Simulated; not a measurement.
**Li₃P, settings compared**

Launch command:

```bash
dft run input.yaml --threads 1 --pin off --max-ram 2560MiB --backend cpu --events-out ev --progress --plain --runs-dir out
```

Input:

```yaml
crystal:
  lattice:
    - [2.136688, 3.700849, 0.0]
    - [-2.136688, 3.700849, 0.0]
    - [0.0, 0.0, 7.595664]
  atoms:
    - { symbol: P, position: [0.3333, 0.3334, 0.25] }
    - { symbol: P, position: [0.6666, 0.6667, 0.75] }
    - { symbol: Li, position: [0.0, 0.0, 0.25] }
    - { symbol: Li, position: [0.0, 0.0, 0.75] }
    - { symbol: Li, position: [0.3333, 0.3334, 0.583] }
    - { symbol: Li, position: [0.6666, 0.6667, 0.083] }
    - { symbol: Li, position: [0.3333, 0.3334, 0.917] }
    - { symbol: Li, position: [0.6667, 0.6667, 0.417] }
  symmetry: { tolerance: 0.0003 }
kpoints:
  mp_grid: { grid: [5, 5, 3], shift: [0, 0, 0] }
magnetization:
  spin_polarized: false
scf:
  occupations: { method: gaussian, width: 0.0295 }
hamiltonian:
  pseudopotentials: { kind: paw }
  xc: r2scan
basis:
  ecutwfc: 500
output:
  forces: true
  stress: true
  eigenvalues: true
  write_density: true
  write_potential: true
  elf: true
  volumetric_format: npy
relax:
  max_steps: 40
  cell: {}
```

Origin of the cell: a database entry, scaled a little.

Output of this run (shortened):

```
SCF iter   1: F=—  HF=-2755.341991 eV  Δρ=3.17e-3  dr2=9.05e-3  dr2_τ=1.31e-2
SCF iter   2: F=—  HF=-2755.501698 eV  Δρ=2.26e-3  dr2=8.65e-3  dr2_τ=7.16e-5  defer=23
SCF iter   3: F=—  HF=-2755.503256 eV  Δρ=6.37e-4  dr2=4.14e-4  dr2_τ=4.29e-5  defer=23
SCF iter   4: F=—  HF=-2755.503364 eV  Δρ=1.32e-4  dr2=2.17e-5  dr2_τ=1.67e-6  defer=23
SCF iter   5: F=—  HF=-2755.503389 eV  Δρ=3.09e-5  dr2=1.75e-6  dr2_τ=2.88e-8  defer=23
SCF iter   6: F=—  HF=-2755.503389 eV  Δρ=6.61e-6  dr2=1.02e-7  dr2_τ=2.48e-9  defer=23
SCF iter   7: F=-2755.503389 eV  HF=-2755.503389 eV  Δρ=8.31e-7  dr2=1.61e-9  dr2_τ=9.52e-11
relax step   1: F+E_penalty+E_count = -2755.503389 eV  Δ(F+E_penalty+E_count) = +0.000e0 eV  max|allowed force component| = 3.350e-2 eV/Å  Δτ_max = 0.0000 Å  P = -1.021 GPa  Ω = 120.126 Å³  ( […]
relax step   2: F+E_penalty+E_count = -2755.514940 eV  Δ(F+E_penalty+E_count) = -1.155e-2 eV  max|allowed force component| = 8.235e-3 eV/Å  Δτ_max = 0.0079 Å  P = -0.096 GPa  Ω = 117.302 Å³ […]
relax step   3: F+E_penalty+E_count = -2755.515121 eV  Δ(F+E_penalty+E_count) = -1.808e-4 eV  max|allowed force component| = 1.656e-4 eV/Å  Δτ_max = 0.0021 Å  P = +0.007 GPa  Ω = 117.010 Å³ […]
relax step   4: F+E_penalty+E_count = -2755.514933 eV  Δ(F+E_penalty+E_count) = +1.878e-4 eV  max|allowed force component| = 1.812e-4 eV/Å  Δτ_max = 0.0000 Å  P = +0.007 GPa  Ω = 117.010 Å³  stress off target by 9.14e-3 GPa […]
SCF 4 converged in 4 iterations: F = -2755.514933 eV  dr2 = 1.02e-11
basis re-selected at this cell: Δ(F+E_penalty+E_count) = +1.878e-4 eV, ΔP = +0.000 GPa vs the last step (what re-selecting the basis moved, of the pressure what is left beyond the Pulay corre […]
SCF converged after 4 iterations
Free energy (F): -2755.514933 eV
Harris-Foulkes:  -2755.514933 eV  (|F-HF|=8.64e-12)
Internal energy: -2755.514933 eV  (E = F + TS)
E sigma→0 (E₀):  -2755.514933 eV
Fermi energy:    3.957062 eV
--- Per-component energies (eV) ---
  E_band       = -529.236180
  E_kinetic    = 274.795890
  E_local      = -841.529900  (includes V_loc(G=0)·N_el)
  E_nonlocal   = -132.742493
  E_hartree    = 246.652291
  E_xc         = -182.124097
  E_vxc        = -222.692602  (∫ρ·V_xc dr)
  E_paw        = -1282.724680  (= ΣΔE_a)
  E_vpaw       = -111.415388  (= ΣTr[D̂ρ^β])
  E_aug_tail   = -0.000604  (compensation charges beyond the density's cutoff)
  E_vtau       = 11.044371  (kinetic-family band-sum trace: ∫τ·v_τ [+ j·A + Jᵃ·Aᵃ] dr)
  E_ewald      = -837.659655
  E_core_change = -0.181684  (= ΣΔE_core)
  E_smearing   = -0.000000  (= −TS)
  Σ components = -2755.514933   (vs F -2755.514933, Δ=0.00e0)
--- Forces (eV/Å), atoms counted from 1 ---
  atom   1  P      0.000000     0.000000    -0.000000
  atom   2  P     -0.000000    -0.000000     0.000000
  atom   3  Li     0.000000     0.000000    -0.000000
  atom   4  Li    -0.000000    -0.000000     0.000000
  atom   5  Li     0.000000     0.000000    -0.000181
  atom   6  Li    -0.000000    -0.000000    -0.000181
  atom   7  Li    -0.000000     0.000000     0.000181
  atom   8  Li    -0.000000    -0.000000     0.000181
  max |Σ_I F_I| component: 1.85e-17 eV/Å
--- Stress (GPa, compression-positive) ---
        0.006083      -0.000000      -0.000000
       -0.000000       0.006083      -0.000000
       -0.000000      -0.000000       0.009140
  P = ⅓ Tr σ = 0.0071 GPa (0.071 kbar)
--- Relaxed structure (3 steps of the walk, 3 accepted, 1 SCFs on fresh bases) ---
  F+E_penalty+E_count = -2755.514933 eV   max|allowed force component| = 1.812e-4 eV/Å   (the final SCF, on the basis selected at the relaxed cell)
  cell:  # Å, volume = 117.0095 Å³
    - [2.114377, 3.662209, 0.0]
    - [-2.114377, 3.662209, 0.0]
    - [0.0, 0.0, 7.555544]
  atoms:
    - { symbol: P, position: [0.333333, 0.333333, 0.250000] }
    - { symbol: P, position: [0.666667, 0.666667, 0.750000] }
    - { symbol: Li, position: [-3.353e-17, 2.110e-17, 0.250000] }
    - { symbol: Li, position: [-3.353e-17, 2.110e-17, 0.750000] }
    - { symbol: Li, position: [0.333333, 0.333333, 0.584316] }
    - { symbol: Li, position: [0.666667, 0.666667, 0.084316] }
    - { symbol: Li, position: [0.333333, 0.333333, 0.915684] }
    - { symbol: Li, position: [0.666667, 0.666667, 0.415684] }
```

The same input was run again with these changes:

1. `accuracy` default → low; `hamiltonian.xc` r2scan → pbesol
2. `scf.n_extra_bands` default → 32; `scf.algorithm` default → direct_min; `scf.occupations.width` 0.0295 → 0.15
3. `hamiltonian.dispersion` default → d4; `scf.algorithm` default → density_mixing
4. `relax.f_tol` default → 1.0e-09; `relax.max_steps` 40 → 30; `scf.max_iter` default → 80

| run | end | SCF iterations | volume (Å³/atom) | max force component (eV/Å) | moment (μB) | ΔE(σ→0) (meV/atom) |
| --- | --- | --- | --- | --- | --- | --- |
| base | converged | 21 | 14.63 | 0.000 | – | 0 |
| 1 | converged | 23 | 14.34 | 0.002 | – | – |
| 2 | converged | 13 | 14.63 | 0.000 | – | 0.00 |
| 3 | converged | 21 | 14.49 | 0.000 | – | – |
| 4 | relaxation steps ran out | 75 | – | – | – | – |

Energies are compared only where functional, datasets, charge and starting cell are the same.

Not properties of the system: run 1 (too coarse or loose: `accuracy` = low).

Caveats of the base run: the relaxation held the start's symmetry, so the end may be a saddle point.

The base run ran for 21 s on 1 thread of Arm Neoverse V2, on a shared host, peak memory 0.61 GiB, from the program's own first density.
